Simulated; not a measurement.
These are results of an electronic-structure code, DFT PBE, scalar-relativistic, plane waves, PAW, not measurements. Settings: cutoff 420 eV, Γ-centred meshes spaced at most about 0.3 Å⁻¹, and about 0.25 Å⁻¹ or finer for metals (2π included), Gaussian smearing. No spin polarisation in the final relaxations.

These are static total energies at zero pressure.

Compare these two cells of Ti3Sn, each relaxed at this level.

A.

```yaml
crystal:
  lattice:
    - [5.65674, 0.00000, 0.00000]
    - [-2.82837, 4.89888, 0.00000]
    - [0.00000, 0.00000, 2.87467]
  atoms:
    - { symbol: Ti, position: [0.50000, 0.00000, 0.50000] }
    - { symbol: Ti, position: [0.00000, 0.50000, 0.50000] }
    - { symbol: Ti, position: [0.50000, 0.50000, 0.50000] }
    - { symbol: Sn, position: [0.00000, 0.00000, 0.50000] }
```

B.

```yaml
crystal:
  lattice:
    - [5.91699, 0.00000, 0.00000]
    - [-2.95850, 5.12427, 0.00000]
    - [0.00000, 0.00000, 4.75981]
  atoms:
    - { symbol: Ti, position: [0.16395, 0.32790, 0.75000] }
    - { symbol: Ti, position: [0.67210, 0.83605, 0.75000] }
    - { symbol: Ti, position: [0.16395, 0.83605, 0.75000] }
    - { symbol: Ti, position: [0.83605, 0.67210, 0.25000] }
    - { symbol: Ti, position: [0.32790, 0.16395, 0.25000] }
    - { symbol: Ti, position: [0.83605, 0.16395, 0.25000] }
    - { symbol: Sn, position: [0.66667, 0.33333, 0.75000] }
    - { symbol: Sn, position: [0.33333, 0.66667, 0.25000] }
```

**Question.** Which would you expect to be lower, and how large is the difference?

**Answer.** B is lower, by 0.59 eV/atom. A has space group P6/mmm (No. 191), 19.9 Å³/atom and no gap on its mesh; B has the Ni3Sn (D0_19) type, space group P6_3/mmc (No. 194), 18.0 Å³/atom and no gap. Counting all near atoms (those within 1.25 times the shortest distance at each site), A has Ti 8, Sn 8 and B has Ti 12, Sn 12. The denser one is the lower, and pressure would at first widen the difference. In A, Ti is surrounded by 2 Sn at 2.83 Å and 6 Ti at 2.83–2.87 Å; around Sn lie 6 Ti at 2.83 Å and 2 Sn at 2.87 Å. In B, around Ti lie 8 Ti at 2.91–3.01 Å and 4 Sn at 2.95–2.96 Å; Sn has 12 Ti at 2.95–2.96 Å. Origin: A was invented; B is a Materials Project cell, relaxed.

Cells relaxed within their symmetry can be saddle points.

Cost: of two of the runs behind this (PBE cell relaxation; inputs of 4 to 8 atoms), the shorter took 80 s of wall time and the longer 87 s, on one thread of Arm Neoverse V2. Launch command: `dft run input.yaml --threads 1 --pin off --max-ram 2560MiB --backend cpu --events-out ev --progress --plain --runs-dir out`. The hosts were shared, so the times are rough. The program was a development build.
